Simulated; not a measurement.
A plane-wave DFT run (scalar-relativistic PAW potentials unless the input names others): input and command.

```yaml
crystal:
  lattice:
    - [0.0, 2.1183944, 2.1183944]
    - [2.1183944, 0.0, 2.1183944]
    - [2.1183944, 2.1183944, 0.0]
  atoms:
    - { symbol: "Y", position: [0.0, 0.0, 0.0] }
    - { symbol: "N", position: [0.75, 0.75, 0.75] }
basis:
  ecutwfc: 420
kpoints:
  mp_grid: { grid: [10, 10, 10] }
hamiltonian:
  xc: lda
scf:
  occupations: { method: gaussian, width: 0.05 }
  max_iter: 75
output:
  forces: true
  eigenvalues: true
  stress: true
```

```bash
dft run input.yaml --threads 1 --pin off --max-ram 1228MiB --backend cpu --events-out ev --progress --plain --runs-dir out
```

Abridged log:
```
Basis set: ecut = 420 eV, 339 PW (Γ)
Bands: 12, of which v1, the nominal top of the filled ones, is band 8 counted from 1 (7 counted from 0)
Symmetry: 24 space group operations
k-points: 47 of 1000 (time reversal used)
SCF iter   1: F=—  HF=-4115.617600 eV  |F-HF|=—  |Δ(HF+E_count)|=         —  Δρ=3.67e-2  dr2=2.76e-1  ethr=1.77e-3  ⟨swp⟩=5.3  Hψ=3312  notcnv=0
SCF iter   2: F=—  HF=-4115.558604 eV  |F-HF|=—  |Δ(HF+E_count)|=   5.90e-2  Δρ=1.23e-2  dr2=3.00e-2  ethr=1.73e-3  ⟨swp⟩=2.0  Hψ=1079  notcnv=0
SCF iter   3: F=—  HF=-4115.551999 eV  |F-HF|=—  |Δ(HF+E_count)|=   6.60e-3  Δρ=1.75e-3  dr2=3.17e-4  ethr=1.87e-4  ⟨swp⟩=2.2  Hψ=886  notcnv=0
SCF iter   4: F=—  HF=-4115.552017 eV  |F-HF|=—  |Δ(HF+E_count)|=   1.85e-5  Δρ=2.01e-4  dr2=2.35e-6  ethr=1.98e-6  ⟨swp⟩=2.3  Hψ=825  notcnv=0
SCF iter   5: F=—  HF=-4115.552019 eV  |F-HF|=—  |Δ(HF+E_count)|=   1.95e-6  Δρ=2.09e-5  dr2=5.68e-8  ethr=1.47e-8  ⟨swp⟩=2.2  Hψ=858  notcnv=0
SCF iter   6: F=-4115.552019 eV  HF=-4115.552019 eV  |F-HF|=2.30e-10  |Δ(HF+E_count)|=   1.76e-8  Δρ=3.07e-6  dr2=4.27e-10  ethr=3.55e-10  ⟨swp⟩=2.1  Hψ=2016  notcnv=0
SCF 1 converged in 6 iterations: F = -4115.552019 eV  dr2 = 4.27e-10
SCF converged after 6 iterations
Free energy (F): -4115.552019 eV
Harris-Foulkes:  -4115.552019 eV  (|F-HF|=2.30e-10)
Internal energy: -4115.552019 eV  (E = F + TS)
E sigma→0 (E₀):  -4115.552019 eV
Fermi energy:    20.536059 eV
--- Forces (eV/Å), atoms counted from 1 ---
  atom   1  Y      0.00000000     0.00000000     0.00000000
  atom   2  N      0.00000000     0.00000000     0.00000000
--- Stress (GPa, compression-positive) ---
      224.830702       0.000000       0.000000
        0.000000     224.830702       0.000000
        0.000000       0.000000     224.830702
  P = ⅓ Tr σ = 224.8307 GPa (2248.307 kbar)
```

Q: The run was meant for a cell not far from equilibrium. Find the fault.

A: The fault is a lattice far too small (lattice vectors times 0.800). Setting it back cures it. The run converged all the same, with an energy at zero smearing 3.5 eV/atom above the reference's, pressure 224.83 GPa, largest force 0.000 eV/Å, gap on the mesh 1.79 eV, so convergence alone doesn't show that an input is right. A reference run of the cell with lattice vectors 0.0000 2.6480 2.6480; 2.6480 0.0000 2.6480; 2.6480 2.6480 0.0000 Å and the atoms in their places converged with pressure -7.08 GPa, largest force 0.000 eV/Å, gap on the mesh 1.95 eV.

Of two timed runs behind this (inputs of 2 atoms), the shorter took 1.2 s of wall time and the longer 2.5 s, on one thread (processor not recorded). For example: LDA single point, 2.5 s. The program was a development build.
